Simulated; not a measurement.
**Two inputs for BaBe2P2O8**

Cell: a Materials Project structure (computed, not necessarily an observed phase), atoms as given.

Space group P-3m1 (No. 164); a = 5.1092, c = 7.5002 Å, γ = 120.00°.

| site | Wyckoff | site symmetry | x | y | z |
| --- | --- | --- | --- | --- | --- |
| Ba | 1a | -3m. | 0.0000 | 0.0000 | 0.0000 |
| Be | 2d | 3m. | 0.6667 | 0.3333 | 0.2975 |
| P | 2d | 3m. | 0.3333 | 0.6667 | 0.2920 |
| O6 | 2d | 3m. | 0.6667 | 0.3333 | 0.5076 |
| O8 | 6i | .m. | 0.4958 | 0.9916 | 0.2116 |

One atom of each set is listed.

Reference run. The numbers come from a DFT calculation (PBE, plane waves and PAW, scalar-relativistic, 420 eV cutoff, Γ-centred 5×5×3 k-points, Fermi–Dirac smearing 0.02 eV).

Problem. The input is changed as follows: `kpoints.mp_grid.grid`: [5, 5, 3] → [2, 2, 2]. What happens to V_zz (10²¹ V/m²) and η?

Solution. 

```csv
site,V_zz reference,η reference,V_zz changed,η changed
Ba,7.40,0.00,7.38,0.00
Be,0.022,0.00,0.027,0.00
P,-0.64,0.00,-0.61,0.00
O6,10.61,0.00,10.61,0.00
O8,9.19,0.07,9.14,0.10
```

The largest change of V_zz is on O8, from 9.19 to 9.14. In per cent, |V_zz| changes by 0 on Ba, -5 on P, 0 on O (all sites that start above 0.5). SCF iterations: 7 and 7. In the changed run the k-mesh is coarser than the standard one, yet the gradients stay close to the reference.

On the reference run: Without spin–orbit coupling (the program notes it for Ba) the gradients can shift by some per cent, and by up to a factor of two, as the program warns.

Run times: of two timed runs behind this (inputs of 13 atoms), the shorter took 5.5 s of wall time and the longer 18 s, on one thread of Arm Neoverse V2. Launch command: `dft run input.yaml --threads 1 --pin off --max-ram 2560MiB --backend cpu --events-out ev --progress --plain --runs-dir out`. The hosts were shared, so the times are rough. The program was a development build.
